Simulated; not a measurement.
# CsAsF6: the band gap up the ladder of functionals

An exercise on one series of results from a longer session: the logs are not shown, and one member is left open.

The runs shown are made with an electronic-structure code. PAW datasets, plane waves. Computed at 0 K without zero-point motion; spin polarisation is off.

**The structure to begin with**

The cell was relaxed beforehand with r2SCAN.

The symmetry is R-3 (No. 148, trigonal); a = 7.700 Å, c = 7.907 Å in the conventional setting, 16.92 Å³ an atom. Near Cs stand 12 F at 3.12–3.26 Å; near As stand 6 F at 1.74 Å; near F stand 1 As at 1.74 Å.

Coordinates:

```
CELL_PARAMETERS angstrom
3.85014 2.22288 2.63568
-3.85014 2.22288 2.63568
0.00000 -4.44576 2.63568
ATOMIC_POSITIONS crystal
Cs 0.50000 0.50000 0.50000
As 0.00000 0.00000 0.00000
F 0.17887 0.28122 0.92392
F 0.28122 0.92392 0.17887
F 0.07608 0.82113 0.71878
F 0.71878 0.07608 0.82113
F 0.82113 0.71878 0.07608
F 0.92392 0.17887 0.28122
```

Set-up of the first run:

File input.yaml:

```yaml
crystal:
  lattice:
    - [3.8501433666, 2.2228813091, 2.6356828829]
    - [-3.8501433666, 2.2228813091, 2.6356828829]
    - [0.0, -4.4457626183, 2.6356828829]
  atoms:
    - { symbol: Cs, position: [0.5, 0.5, 0.5] }
    - { symbol: As, position: [0.0, 0.0, 0.0] }
    - { symbol: F, position: [0.178865683, 0.2812150476, 0.9239225358] }
    - { symbol: F, position: [0.2812150476, 0.9239225358, 0.178865683] }
    - { symbol: F, position: [0.0760774642, 0.821134317, 0.7187849524] }
    - { symbol: F, position: [0.7187849524, 0.0760774642, 0.821134317] }
    - { symbol: F, position: [0.821134317, 0.7187849524, 0.0760774642] }
    - { symbol: F, position: [0.9239225358, 0.178865683, 0.2812150476] }
kpoints:
  mp_grid: { grid: [6, 6, 6] }
  band_path:
    path:
      - [[0.0, 0.0, 0.0], [0.5, 1.332795438421e-17, -2.201154207649e-17], [0.5, -0.5, 0.5], [0.4009829734813, -0.5990170265187, 0.4009829734813]]
      - [[0.4009829734813, 0.4009829734813, 0.4009829734813], [0.0, 0.0, 0.0], [0.5, -0.5, -3.353313533371e-18]]
    npoints: 10
hamiltonian:
  xc: pbe
scf:
  occupations: { method: fermi_dirac, width: 0.02 }
  n_extra_bands: 6
output:
  forces: true
  stress: true
  eigenvalues: true
```

Started as:

```console
$ dft run input.yaml --threads 4 --pin off --max-ram 5529MiB --backend cpu --events-out ev --progress --plain --runs-dir out
```

Steps of the session up to this table: PBE bands along the symmetry lines; r2SCAN; HSE06 at the same geometry; PBE+SOC at the same geometry; PBE0.

One table of the session follows, with a row left open; its other results are not shown here.

| level | gap (eV) |
| --- | --- |
| PBE | 5.92 |
| r2SCAN | ? |
| HSE06 | 8.37 |
| PBE+SOC | 5.92 |
| PBE0 | 9.14 |

Q: Estimate the row for r2SCAN from the others.

**Answer.** gap (eV): 6.78. In the column «gap (eV)» it lies between PBE+SOC (5.92) and HSE06 (8.37).

Meshes: PBE 6×6×6, r2SCAN 6×6×6, HSE06 4×4×4, PBE+SOC 6×6×6, PBE0 4×4×4

In words: PBE+SOC gives the least gap, 5.92 eV, and PBE0 the largest, 9.14 eV. PBE reaches 71 % of the HSE06 value, and r2SCAN 81 %. PBE0 lies 0.78 eV above HSE06, which differs from it by screening the long-range exchange.

To keep in mind: Warnings in the runs' records: stress exchange threshold loose, stress scf threshold loose.

Timing: 5 timed runs behind this (inputs of 8 atoms) took 5.8 s to 1.8 min of wall time each (median 37 s), on 4 threads of Arm Neoverse V1. Of these: PBE band structure, 5.8 s; r2SCAN single point, 12 s; HSE06 single point, 1.8 min; PBE0 single point, 1.8 min. The times give a sense of scale, and aren't a controlled comparison. The hosts were shared, and the program was a development build.
